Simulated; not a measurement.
LiO: the effect of functional

Crystal: LiO.

```xyz
2
Lattice="2.4863 0.0000 0.0000 0.0000 2.4863 0.0000 0.0000 0.0000 2.4863" Properties=species:S:1:pos:R:3 pbc="T T T"
O     0.0000    0.0000    0.0000
Li    1.2432    1.2432    1.2432
```

The cell comes from a database or a generator and needn't be the stable form of this composition.

The cell isn't the ideal one: volume scaled by 0.94.

Alike in all runs:

```yaml
Program: an electronic-structure code
Task: single point
Potentials_or_basis: all-electron LAPW, scalar-relativistic
Basis_error_allowed: 0.001 eV/atom
k_mesh: 10 × 10 × 10
Occupations: fermi-dirac, width 0.05 eV
Spin: no spin polarisation
```

```csv
functional,cutoff,pressure (GPa)
LDA,248 eV (chosen from the basis error),?
PBEsol,247 eV (chosen from the basis error),-3.6
r2SCAN,248 eV (chosen from the basis error),-3.0
```

Problem. What does the run with functional LDA give?

Solution. Pressure -8.8 GPa.

Caveats: an odd number of electrons without spin polarisation forces a metal; a magnetic or distorted state may lie lower.

Wall times with 2 atoms in the input: PBEsol single point, 4.1 s; LDA single point, 4.1 s; r2SCAN single point, 5.1 s. They ran on one thread of Arm Neoverse V1. The times give a sense of scale, and aren't a controlled comparison. The hosts were shared with other jobs. The program was a development build.
